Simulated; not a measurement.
CHF3 in its lowest state found on the top face of a (001) slab of Hf (P6_3/mmc (No. 194)), 4 planes, outer planes Hf (top) and Hf (bottom); 1 a cell of 34.81 Å², its atoms last:

```yaml
crystal:
  lattice:
    - [6.33970, 0.00000, 0.00000]
    - [-3.16985, 5.49034, 0.00000]
    - [0.00000, 0.00000, 27.76984]
  atoms:
    - { symbol: Hf, position: [0.33333, 0.16667, 0.28808] }
    - { symbol: Hf, position: [0.33333, 0.66667, 0.28808] }
    - { symbol: Hf, position: [0.83333, 0.16667, 0.28808] }
    - { symbol: Hf, position: [0.83333, 0.66667, 0.28808] }
    - { symbol: Hf, position: [0.16667, 0.33333, 0.37846] }
    - { symbol: Hf, position: [0.16667, 0.83333, 0.37846] }
    - { symbol: Hf, position: [0.66667, 0.33333, 0.37846] }
    - { symbol: Hf, position: [0.66667, 0.83333, 0.37846] }
    - { symbol: Hf, position: [0.33359, 0.16584, 0.47238] }
    - { symbol: Hf, position: [0.33371, 0.66783, 0.47201] }
    - { symbol: Hf, position: [0.83325, 0.16657, 0.47208] }
    - { symbol: Hf, position: [0.83447, 0.66723, 0.47233] }
    - { symbol: Hf, position: [0.16760, 0.33507, 0.55757] }
    - { symbol: Hf, position: [0.16719, 0.83233, 0.55880] }
    - { symbol: Hf, position: [0.66779, 0.33405, 0.55824] }
    - { symbol: Hf, position: [0.66625, 0.83289, 0.55789] }
    - { symbol: F, position: [0.58958, 0.93905, 0.69606] }
    - { symbol: C, position: [0.35214, 0.76483, 0.69870] }
    - { symbol: F, position: [0.21709, 0.85902, 0.68057] }
    - { symbol: F, position: [0.29159, 0.70877, 0.74520] }
    - { symbol: H, position: [0.31877, 0.60348, 0.67773] }
```

Method: DFT PBE+D3(BJ), scalar-relativistic, plane waves, PAW. Cutoff 420 eV; k points 4×4×1 on the computed 21-atom cell (Γ-centred); Gaussian smearing, width 0.10 eV; no spin polarisation. The cell repeats along c with a dipole correction in the vacuum.

The clean top face has a work function of 4.34 eV. Adsorption changes the slab's dipole along +c by Δp = -0.0723 e·Å a cell (-0.35 D an adsorbate).

(1) What change of work function does the Helmholtz equation give?

(2) How does that compare with the calculation?

(3) What does the sign say about the electrons?

Spin-orbit coupling is left out, which matters for the bands of heavy elements.

Results:

(1) A sheet of dipoles makes a step in an electron's potential energy of −e·Δp/(ε0·A), and e/ε0 = 180.95 eV·Å for Δp in e·Å: −180.95 × (-0.0723)/34.81 = +0.38 eV. This is the change of φ(top) − φ(bottom). If the bottom face is unmoved, φ(top) becomes 4.72 eV.

(2) φ(top) changes by +0.38 eV and φ(bottom) by 0.00 eV, so their difference changes by +0.38 eV. The bottom face hardly moves.

(3) The change of dipole points into the surface (negative end outward), so the work function rises. The molecule's own dipole can set this sign. Δp also holds the adsorbate's own dipole and the moves of the surface atoms, so it isn't a charge transfer alone.

Wall times, where recorded: PBE+D3(BJ) cell relaxation (2 atoms), 14 s; PBE+D3(BJ) single point (3 runs, 5 to 21 atoms), 4 to 88 s each; PBE+D3(BJ) relaxation (4 runs, 5 to 21 atoms), 15 s to 50 min each. They ran on 4 threads of Arm Neoverse V2 or Intel Xeon 6975P-C (Granite Rapids). Launch command of the longest: `dft run input.yaml --threads 4 --pin off --max-ram 10240MiB --backend cpu --events-out ev --progress --plain --runs-dir out`. This isn't a like-for-like benchmark. The hosts were shared, so the times are rough. The program was a development build.
